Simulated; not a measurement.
# Which way does KBr + CsI ⇌ KI + CsBr run?

Plane-wave DFT with scalar-relativistic PAW potentials, cutoff 420 eV, Γ-centred meshes chosen by cell and gap, Gaussian smearing with energies taken to zero width. Every cell was relaxed (cell and atoms) in a run of its own, within the symmetry of its start. Functional: PBEsol.

Total energies hold large constants for each element; a whole number of eV per atom of each element is taken off below, which cancels in a balanced reaction.

| compound | lowest structure computed | structures tried | V (Å³/atom) | gap on mesh (eV) | E (eV per formula unit, common shift removed) |
| --- | --- | --- | --- | --- | --- |
| KBr | Fm-3m | 2 | 35.12 | 4.34 | -3.9842 |
| CsI | Pm-3m | 2 | 45.66 | 3.85 | -3.1728 |
| KI | Fm-3m | 1 | 42.98 | 3.87 | -3.2552 |
| CsBr | Fm-3m | 2 | 46.41 | 4.34 | -3.8404 |

Task: Work out the reaction energy at 0 K.

Result: ΔE = E(KI) + E(CsBr) − E(KBr) − E(CsI) = 0.061 eV, or 5.9 kJ per mole of reaction (15.4 meV/atom). The left side is lower: K takes Br and Cs takes I. The smaller cation ends with the smaller anion, the pairing that gives the greater sum of ionic lattice energies, which go as 1/(r₊ + r₋). All four are computed as solids; where they are solids at ordinary conditions entropy changes little. A lower structure that wasn't tried would shift the value, and mixed crystals may lie lower than either side. This functional puts CsBr lowest in Fm-3m, which isn't its usual phase at room temperature.

Spin-orbit coupling is left out, which matters for the bands of heavy elements.

Time and hardware: 4 timed runs behind this (PBEsol cell relaxation; inputs of 2 to 6 atoms) needed 1.4 to 10 s of wall time each, on 1 to 4 threads of various AMD EPYC, Arm Neoverse and Intel Xeon processors. Launch command of the longest: `dft run input.yaml --threads 1 --pin off --max-ram 1228MiB --backend cpu --events-out ev --progress --plain --runs-dir out`. The hosts were shared, so the times are rough. The program was a development build.
